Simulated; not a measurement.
## CuSe, one structure, two calculations

Cell: a computed structure from the Materials Project (it need not be an observed phase), whose atoms a relaxation with PBE at fixed cell left in place.

```cif
data_CuSe
_symmetry_space_group_name_H-M 'P6_3/mmc'
_symmetry_Int_Tables_number 194
_cell_length_a 4.0208
_cell_length_b 4.0208
_cell_length_c 17.4846
_cell_angle_alpha 90.000
_cell_angle_beta 90.000
_cell_angle_gamma 120.000
loop_
_atom_site_label
_atom_site_type_symbol
_atom_site_symmetry_multiplicity
_atom_site_Wyckoff_symbol
_atom_site_fract_x
_atom_site_fract_y
_atom_site_fract_z
Cu1 Cu 2 d 0.6667 0.3333 0.2500
Cu3 Cu 4 f 0.6667 0.3333 0.6077
Se7 Se 2 c 0.6667 0.3333 0.7500
Se9 Se 4 e 0.0000 0.0000 0.5695
```

One atom of each set is listed.

First run. The numbers come from a DFT calculation (PBE, plane waves and PAW, scalar-relativistic, collinear spin, 420 eV cutoff, Γ-centred 10×10×2 k-points, Fermi–Dirac smearing 0.05 eV). Start moments as typed (μB): 1 on each Cu, none on the rest.

```tsv
site	V_zz (10²¹ V/m²)	η
Cu1	3.16	0.00
Cu3	0.34	0.00
Se7	1.07	0.00
Se9	39.1	0.00
```

Second run. The same atoms and settings, except that the functional is r2SCAN and the cutoff is 500 eV.

Problem. Given the first result, estimate the second.

Solution. 

```json
{"site": "Cu1", "V_zz": "4.08", "η": "0.00", "change of V_zz": "+0.92"}
{"site": "Cu3", "V_zz": "0.49", "η": "0.00", "change of V_zz": "+0.15"}
{"site": "Se7", "V_zz": "0.47", "η": "0.00", "change of V_zz": "-0.60"}
{"site": "Se9", "V_zz": "41.8", "η": "0.00", "change of V_zz": "+2.67"}
```

The largest change of V_zz is on Se9, from 39.1 to 41.8. In per cent, |V_zz| changes by +29 on Cu, +7 on Se (all sites that start above 2).

The run finds no gap above 0.1 eV (a metal, or nearly one), so the gradients can move by 10 % or more with the k-mesh. The start moments die out, and the run ends without spin.
For the second run: The program didn't check the stability of this electronic state in full, so a lower one may lie near.

Timing: of two timed runs behind this (inputs of 12 atoms), the shorter needed 79 s of wall time and the longer 2.6 min, on 4 threads of Arm Neoverse V1. Launch command: `dft run input.yaml --threads 4 --pin off --max-ram 8192MiB --backend cpu --events-out ev --progress --plain --runs-dir out`. The hosts were shared, and the program was a development build.
